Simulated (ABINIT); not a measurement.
TiSi:

```
Ti Si
1.0
     3.79895    0.00000    0.00000
     0.00000    1.80670    2.13948
     0.00000   -1.80670    2.13948
Ti Si
1 1
Direct
  0.00000 0.04484 0.04484
  0.50000 0.55666 0.55666
```

The cell comes from a database or a generator and needn't be the stable form of this composition.

| Item | Value |
| --- | --- |
| Program | ABINIT 10.8.3 (patched build) |
| Task | relaxation of cell and atoms |
| Functional | PBE |
| Dispersion | D3 |
| Potentials or basis | JTH PAW PBE v2.0 |
| Cutoff | 408 eV |
| k mesh | 7 × 10 × 10 |
| Occupations | fermi-dirac, width 0.05 eV |
| Spin | no spin polarisation |

At the start: pressure -5.0 GPa; volume 14.68 Å³/atom.

**Question.** Where does the relaxation end?

**Answer.** Over 6 steps the energy falls by 12.9 meV/atom and the volume is 14.05 Å³/atom (-4.3 %); space group Cmmm (No. 65, to 0.05 Å).

The path:
```csv
step,energy change (eV),largest force (eV/Å),pressure (GPa),volume (Å³)
1,0.0000,0.0392,-5.05,29.37
2,-0.0122,0.0438,-3.11,28.92
3,-0.0226,0.0371,0.37,28.14
4,-0.0243,0.0252,0.45,28.09
5,-0.0258,0.0001,-0.02,28.10
6,-0.0258,0.0001,0.00,28.10
```

Final structure:
```
Ti Si
1.0
     3.80767    0.00000    0.00000
     0.00000    1.78806    2.06369
     0.00000   -1.78806    2.06369
Ti Si
1 1
Cartesian
  0.0000 0.0000 0.2094
  1.9038 0.0000 2.2732
```

Caveat: pairwise dispersion overbinds metals, which lowers pressure and volume.

Cost: the PBE+D3 cell relaxation behind this (2 atoms in its input) took 3.6 min on one thread of Arm Neoverse V1. The command was `abinit run.abi > log 2>&1`. The host was shared, so the time is rough.
